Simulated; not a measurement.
**ScAl₃: enthalpy under pressure, worked through**

Computed with DFT r2SCAN, scalar-relativistic, plane waves, PAW. (500 eV cutoff, 10×10×10 k-mesh, Gaussian smearing of 0.10 eV, no spin polarisation)

Reference structure (relaxed):

```
Sc Al
1.0
     4.08554    0.00000    0.00000
     0.00000    4.08554    0.00000
     0.00000    0.00000    4.08554
Sc Al
1 3
Direct
  0.00000 0.00000 0.00000
  0.50000 0.00000 0.50000
  0.00000 0.50000 0.50000
  0.50000 0.50000 0.00000
```

Cell and atoms were relaxed at each target pressure within the start's symmetry (Pm-3m), at zero temperature; other phases can be more stable under pressure. H = E + PV with P the target; E is the free energy at the smearing used, whose derivative the pressure is, per atom and counted from zero pressure. The mesh named is that at zero pressure; some other pressures ran on another.

| P (GPa) | V (Å³/atom) | E − E0 (meV) | H − H0 (meV) |
| --- | --- | --- | --- |
| 0 | 17.049 | 0.0 | 0.0 |
| 3 | 16.544 | 4.6 | 314.4 |
| 8 | 15.840 | 28.4 | 819.3 |
| 15 | 15.058 | 84.0 | 1493.8 |
| 30 | 13.812 | 255.3 | 2841.6 |
| 60 | 12.209 | 693.1 | 5265.3 |

Question: Thermodynamics gives dH/dP = V along a relaxed path. Integrate V over P by the trapezoid rule and compare with the computed enthalpies.

Answer: With 1 eV/Å³ = 160.22 GPa, each step adds the mean volume times ΔP / 160.22:
```tsv
P (GPa)	∫V dP (meV)	H − H0 (meV)	difference (meV)
3	314.5	314.4	0.1
8	819.8	819.3	0.5
15	1494.8	1493.8	1.0
30	2846.2	2841.6	4.6
60	5282.4	5265.3	17.2
```

V(P) curves upward, so the trapezoid rule runs high; integrating a smooth curve through the same points puts that excess at about 17.5 meV at 60 GPa, against the 17.2 meV found.

Question: At 60 GPa, how much of the enthalpy change is stored energy and how much is the PV term?

Answer: E rises by 693 meV/atom and PV is 60 × 12.209 / 160.22 = 4572 meV/atom, so PV makes 87 % of ΔH. So between rival structures at high pressure a small difference in volume can outweigh the difference in energy: 1 % of this volume is worth 45.7 meV/atom at this pressure.

Question: What bulk modulus do the lowest pressures give?

Answer: From the pressures that the runs reached, -3.00 GPa (17.643 Å³) and 3.00 GPa (16.544 Å³), B = −ΔP/Δln V = 6.00 / 0.0643 = 93 GPa, a mean over that range.

Time and hardware: 7 of the runs behind this (inputs of 4 atoms) took 26 to 40 s of wall time each (median 32 s), on one thread of Intel Xeon Platinum 8259CL (Skylake/Cascade Lake) or Intel Xeon Platinum 8375C (Ice Lake). Of these: r2SCAN cell relaxation, 26 s. Launch command: `dft run input.yaml --threads 1 --pin off --max-ram 2560MiB --backend cpu --events-out ev --progress --plain --runs-dir out`. The hosts were shared with other jobs. The program was a development build.
